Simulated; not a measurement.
**Polymorphs of GdTaO4**

The calculation used DFT PBE, scalar-relativistic, plane waves, PAW. Settings: cutoff 420 eV, Γ-centred meshes spaced at most about 0.3 Å⁻¹, and about 0.25 Å⁻¹ or finer for metals (2π included), Gaussian smearing. Spin is collinear.

Energies over the elements count from the elements' standard structures at the same level (O₂ as a molecule), with no fitted energy shifts.

These are static total energies at zero pressure. Only the structures computed here compete, so a lower one can exist. These runs have no spin–orbit coupling, which can matter for Ta. Kohn–Sham gaps at this level usually fall short of measured ones. In such compounds of Gd a zero gap at this level may well be an artefact, since no Hubbard U is applied. Another magnetic order may lie lower.

Invented guesses and database cells were relaxed alike, and ends that match in structure, energy and magnetic state were merged. ΔE counts from the first row. Coordination counts O atoms around Gd and Ta (those within 1.25 times the shortest such distance or 1.15 times the sum of covalent radii; a plus sign parts nearer from farther groups; the shortest distance is added where it is long for a bond). The ends were matched against large subsets of the Crystallography Open Database and the Materials Project, so a missing match doesn't prove that a structure is unreported.

```tsv
#	reached from	type and space group	atoms	Å³/atom	coordination	ΔE (meV/atom)	gap on mesh (eV)	moments	in databases	checks
1	a cell as deposited in COD	P2/c (No. 13)	12	12.9	Gd 8, Ta 4+2	0	3.33	parallel, 6.8 μB	COD	no imaginary mode at Γ (other wave vectors untested)
2	random cell	Imm2 (No. 44)	6	14.4	Gd 4+4, Ta 4	751	1.59	parallel, 6.8 μB	no match	-
3	random cell	P6/mmm (No. 191)	6	17.6	Gd 12, Ta 12 from 3.7 Å	3254	0.00	opposed, unequal moments (Gd +6.8, Ta -2.4 μB)	no match	-
```

The lowest: Space group P2/c (No. 13), monoclinic, a = 5.197 Å, b = 5.582 Å, c = 5.387 Å, β = 96.7°. Gd is surrounded by 6 O at 2.33–2.42 Å and 2 O at 2.60 Å; Ta is surrounded by 2 O at 1.88 Å, 2 O at 2.00 Å, 2 O at 2.22 Å, 2 O at 3.30 Å, 2 Ta at 3.42 Å, 4 Gd at 3.54–3.64 Å and 4 Gd at 3.98–3.99 Å; O on its first site has 1 Ta at 2.00 Å, 1 Ta at 2.22 Å, 1 Gd at 2.37 Å, 1 O at 2.47 Å and 1 Gd at 2.60 Å; around O on its second site lie 1 Ta at 1.88 Å and 2 Gd at 2.33–2.42 Å. Its energy over the elements is −3.224 eV/atom. It is a structure that the Crystallography Open Database (COD) lists.

```
Gd Ta O
1.0
     5.19745    0.00000    0.00000
     0.00000    5.58213    0.00000
    -0.62957    0.00000    5.34971
Gd Ta O
2 2 8
Direct
  0.50000 0.76722 0.75000
  0.50000 0.23278 0.25000
  0.00000 0.31060 0.75000
  0.00000 0.68941 0.25000
  0.22780 0.43463 0.50418
  0.77220 0.43463 0.99582
  0.77220 0.56537 0.49582
  0.22780 0.56537 0.00419
  0.24780 0.09091 0.89517
  0.75220 0.09091 0.60483
  0.75220 0.90909 0.10483
  0.24780 0.90909 0.39517
```

The second: Space group Imm2 (No. 44), orthorhombic, a = 5.327 Å, b = 6.035 Å, c = 5.363 Å. Around Gd lie 4 O at 2.32 Å, 4 O at 2.53 Å, 2 Ta at 3.10 Å and 2 Ta at 3.31 Å; Ta has 4 O at 1.92 Å, 4 O at 3.01 Å, 2 Gd at 3.10 Å and 2 Gd at 3.31 Å; around O lie 1 Ta at 1.92 Å, 1 Gd at 2.32 Å, 2 O at 2.52–2.59 Å and 1 Gd at 2.53 Å. Counting O atoms around Gd and Ta, the first has Gd 8, Ta 4+2 and the second has Gd 4+4, Ta 4. Shaken at random and relaxed again, row 1 came back. Cells without such a test can be saddle points. Some types were kept out of the candidates beforehand, so the set may lack a known form.
